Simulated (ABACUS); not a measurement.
Crystal: GaAgS2.

```xyz
8
Lattice="4.0664 -4.0671 0.0000 4.0664 4.0671 0.0000 -4.0592 0.0000 5.1972" Properties=species:S:1:pos:R:3 pbc="T T T"
Ag    1.9734    3.0669    2.6300
Ag    4.0030   -3.0669    0.0314
Ga    1.9626   -1.0146    2.6312
Ga    3.9923    1.0146    0.0326
S     5.8726    1.1819    1.3245
S     0.0916   -0.8669    3.9387
S     3.8430   -1.1819    3.9232
S     2.1212    0.8669    1.3400
```

The cell comes from a database or a generator and needn't be the stable form of this composition.

| Property | Result |
| --- | --- |
| Program | ABACUS 3.10.1 |
| Task | single point |
| Functional | PBE |
| Potentials or basis | PseudoDojo NC SR 0.4.1 PBE standard |
| Cutoff | 1361 eV |
| Density cutoff | 5442 eV |
| Basis | DZP LCAO (the cutoffs set its grid) |
| k mesh | 5 × 5 × 5 |
| Occupations | fermi-dirac, width 0.05 eV |
| Spin | no spin polarisation |

On this cell: pressure 3.5 GPa; largest force 0.387 eV/Å; band gap on the k mesh 1.22 eV, direct.

The same run follows on a disturbed copy (atoms moved at random, drawn with an rms of 0.05 Å):

```
CELL_PARAMETERS angstrom
4.06645 -4.06711 0.00000
4.06645 4.06711 0.00000
-4.05923 0.00000 5.19723
ATOMIC_POSITIONS crystal
Ag 0.12378 0.86547 0.50787
Ag 0.87124 0.11744 0.01081
Ga 0.61794 0.37154 0.51025
Ga 0.35754 0.62288 0.00464
S 0.70740 0.00006 0.26547
S 0.50107 0.28851 0.76104
S 0.00252 0.70285 0.76232
S 0.28476 0.49872 0.26271
```

What changes?

The energy moves by +14.7 meV/atom; pressure 3.9 GPa; largest force 1.582 eV/Å; band gap on the k mesh 1.27 eV, direct.

Forces on the atoms (eV/Å):
```
Ag   0.077  0.202  0.083
Ag   0.005  0.003  0.011
Ga   0.240 -0.040 -0.026
Ga   0.354 -1.219  0.730
S    0.020 -0.494 -0.281
S   -0.651 -0.029  0.355
S    0.204  1.402 -0.703
S   -0.249  0.176 -0.169
```

Stress tensor (GPa, compression positive):
```
 3.03 -0.06 -0.68
-0.06  4.79 -0.99
-0.68 -0.99  3.87
```

Caveats: the atomic orbitals were generated for these runs and aren't a published set; the basis of atomic orbitals isn't converged, which shifts pressures, moduli and gaps.

Run times: of two timed runs behind this (PBE single point; inputs of 8 atoms), the shorter took 23 s of wall time and the longer 26 s, on 4 MPI ranks of Intel Xeon Platinum 8488C (Sapphire Rapids). Launch command: `OMP_NUM_THREADS=1 mpirun -np 4 abacus > log`. The hosts were shared with other jobs, which can slow a run.
